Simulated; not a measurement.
# Sb: relaxation of cell and atoms with PBEsol

The system is Sb.

```
Sb
1.0
    -1.87134    1.87134    1.87134
     1.87134   -1.87134    1.87134
     1.87134    1.87134   -1.87134
Sb
1
Direct
  0.00000 0.00000 0.00000
```

This isn't the form of Sb at room conditions, which is rhombohedral.

```json
{"Program": "unnamed code", "Task": "relaxation of cell and atoms", "Functional": "PBEsol", "Potentials or basis": "all-electron LAPW, scalar-relativistic", "Basis error allowed": "0.001 eV/atom", "k mesh": "10 × 10 × 10", "Occupations": "fermi-dirac, width 0.05 eV", "Spin": "no spin polarisation", "Target pressure": "30 GPa"}
```

| Quantity | Value |
| --- | --- |
| Relaxed volume | 20.27 Å³/atom |
| Relaxed cell | a = 2.975 Å, b = 2.975 Å, c = 2.975 Å, α = 109.47°, β = 109.47°, γ = 109.47° |
| Space group after relaxing (to 0.05 Å) | Im-3m (No. 229) |
| Energy change on relaxing (the enthalpy is what falls) | +441.7 meV/atom |
| Ionic steps | 6 |
| Pressure after relaxing | 30.0 GPa |

Step by step:
```tsv
step	energy change (eV)	largest force (eV/Å)	volume (Å³)
1	0.0000	0.0000	26.21
2	0.1380	0.0000	22.56
3	0.6208	0.0000	19.43
4	0.4240	0.0000	20.37
5	0.4417	0.0000	20.27
6	0.4417	0.0000	20.27
```

Final structure:
```
Sb
1.0
    -1.71776    1.71776    1.71776
     1.71776   -1.71776    1.71776
     1.71776    1.71776   -1.71776
Sb
1
Direct
  0.00000 0.00000 0.00000
```

Run time: 4.9 s on 1 thread of AMD EPYC 9R45 96-Core Processor (Zen 5) (shared host), peak memory 0.29 GiB.

Caveat: the volume moved by over 15 %. Spin-orbit coupling is left out, which matters for the levels of Sb.
